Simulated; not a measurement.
**5 guesses for CdS and where they end**

Theory: DFT PBE, scalar-relativistic, plane waves, PAW. All cells share a 420 eV cutoff and Γ-centred k meshes spaced at most about 0.3 Å⁻¹ (about 0.25 or finer for metals, 2π included). No spin polarisation in the final relaxations.

Each guess was relaxed in cell and atoms at zero pressure, within the symmetry of its start. All energies are static (0 K, no zero-point motion). Coordination counts S atoms around Cd (those within 1.25 times the shortest such distance or 1.15 times the sum of covalent radii).

```
guess                   made from  start group  V start (Å³/atom)            end group  V end (Å³/atom)  coordination at the end  gap on mesh (eV)  E over the lowest end (meV/atom)
    1  a cell as deposited in COD        F-43m               24.6  F-43m (zinc blende)             26.0                     Cd 4              1.04                                 1
    2                 random cell         Pmmm               24.8                 Pmmm             36.8                     Cd 2                 0                               860
    3  a cell as deposited in COD       P6_3mc               25.0    P6_3mc (wurtzite)             26.0                     Cd 4              1.11                                 0
    4                     WN type        P-6m2               19.3                    ?                ?                        ?                 ?                                 ?
    5    a Materials Project cell        Fm-3m               20.9    Fm-3m (rock salt)             20.7                     Cd 6              0.26                               136
```

Guess 4 as it starts:

```yaml
crystal:
  lattice:
    - [3.56857, 0.00000, 0.00000]
    - [-1.78428, 3.09047, 0.00000]
    - [0.00000, 0.00000, 3.49448]
  atoms:
    - { symbol: Cd, position: [0.33333, 0.66667, 0.50000] }
    - { symbol: S, position: [0.00000, 0.00000, 0.00000] }
```

Question: Fill in the missing row: what does this guess relax into, and where does it rank?

Answer: It ends in the tungsten carbide type, space group P-6m2 (No. 187), with a = 3.788 Å, c = 3.445 Å, 21.4 Å³/atom and no gap. It lies 0.33 eV/atom over the lowest end, above guess 5 and below guess 2. Counting S atoms around Cd, this end has Cd 6 and the lowest (guess 3) has Cd 4.

```cif
data_structure
_symmetry_space_group_name_H-M 'P 1'
_symmetry_Int_Tables_number 1
_cell_length_a 3.7885
_cell_length_b 3.7885
_cell_length_c 3.4454
_cell_angle_alpha 90.000
_cell_angle_beta 90.000
_cell_angle_gamma 120.000
_cell_volume 42.83
loop_
_atom_site_label
_atom_site_type_symbol
_atom_site_fract_x
_atom_site_fract_y
_atom_site_fract_z
_atom_site_occupancy
Cd1 Cd 0.33333 0.66667 0.50000 1
S1 S 0.00000 0.00000 0.00000 1
```

Energies over the elements count from the elements' standard structures at the same level, with no fitted energy shifts.

Question: Is the lowest end bound against the elements?

Answer: Yes: its formation energy is −0.660 eV/atom. A negative formation energy is needed for stability but isn't enough: competing phases decide.

For metals, differences of a few meV/atom aren't resolved. No dispersion correction is applied, so the spacing and binding between layers, chains or molecules are poorly described (Pmmm), and this can change margins and order among such cells. Kohn–Sham gaps at this level usually fall short of measured ones. The zero gap of P-6m2 may come from the functional, which often closes small gaps. The reference form of S is held partly by dispersion forces, which this level lacks. Cells relaxed within their symmetry can be saddle points. Some structure types and database cells were kept out of the candidates from the start, so a known form may be missing.

Timing: 5 of the runs behind this (PBE cell relaxation; inputs of 2 to 4 atoms) needed 38 s to 18 min of wall time each (median 3.5 min), on one thread of Intel Xeon at 2.5 GHz (Skylake/Cascade Lake). Launch command: `dft run input.yaml --threads 1 --pin off --max-ram 2560MiB --backend cpu --events-out ev --progress --plain --runs-dir out`. The hosts were shared with other jobs. The program was a development build.
